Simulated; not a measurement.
## MnNi3: the effect of fixed moment

Crystal: MnNi3.

```xyz
4
Lattice="3.5930 0.0000 0.0000 0.0000 3.5930 0.0000 0.0000 0.0000 3.5930" Properties=species:S:1:pos:R:3 pbc="T T T"
Ni    1.7965    1.7965    0.0000
Ni    1.7965    0.0000    1.7965
Ni    0.0000    1.7965    1.7965
Mn    0.0000    0.0000    0.0000
```

Alike in all runs:

```yaml
Program: an electronic-structure code
Task: single point
Functional: PBE
Potentials_or_basis: built-in PAW
Cutoff: "420 eV (not typed: the program's choice for these potentials)"
k_mesh: 6 × 6 × 6
Occupations: fermi-dirac, width 0.05 eV
```

| fixed moment | spin | starting moments | energy over the lowest run (meV/atom) | pressure (GPa) |
| --- | --- | --- | --- | --- |
| 0 | collinear spin, program default start | - | 287.3 | -13.3 |
| 1.8 | collinear spin, ferromagnetic start | [0.2571428571, 0.2571428571, 0.2571428571, 1.0285714286] μB | 155.6 | -8.7 |
| 3.5 | collinear spin, ferromagnetic start | [0.5, 0.5, 0.5, 2.0] μB | 26.8 | -5.8 |
| 5.2 | collinear spin, ferromagnetic start | [0.7428571429, 0.7428571429, 0.7428571429, 2.9714285714] μB | 0.0 | -3.0 |
| 7 | collinear spin, ferromagnetic start | [1.0, 1.0, 1.0, 4.0] μB | ? | ? |
| 8.8 | collinear spin, ferromagnetic start | [1.2571428571, 1.2571428571, 1.2571428571, 5.0285714286] μB | 703.0 | 16.7 |
| 10.5 | collinear spin, ferromagnetic start | [1.5, 1.5, 1.5, 6.0] μB | 1610.2 | 31.6 |
| 14 | collinear spin, ferromagnetic start | [2.0, 2.0, 2.0, 8.0] μB | 4847.8 | 79.8 |

Q: What does the run with fixed moment 7 give?

A: Energy over the lowest run 167.2 meV/atom; pressure 4.7 GPa.

Worked out: A parabola through the other rows of the energy over the lowest run, of slope 294 meV/atom per unit of fixed moment there, gives 227.0 meV/atom, against the run's 167.2. A parabola through the other rows of the pressure, of slope 6.24 GPa per unit of fixed moment there, gives 5.7 GPa, against the run's 4.7.

Caveats: the total moment is fixed, so each spin has its own Fermi level; the thresholds are loose for stress; the pressure on the cell as given is tens of GPa (some runs).

Run times: 8 timed runs behind this (PBE single point; inputs of 4 atoms) took 3.1 to 5.7 s of wall time each (median 3.9 s), on 2 threads of Arm Neoverse V1. Launch command: `dft run input.yaml --threads 2 --pin off --max-ram 5632MiB --backend cpu --events-out ev --progress --plain --runs-dir out`. The hosts were shared, and the program was a development build.
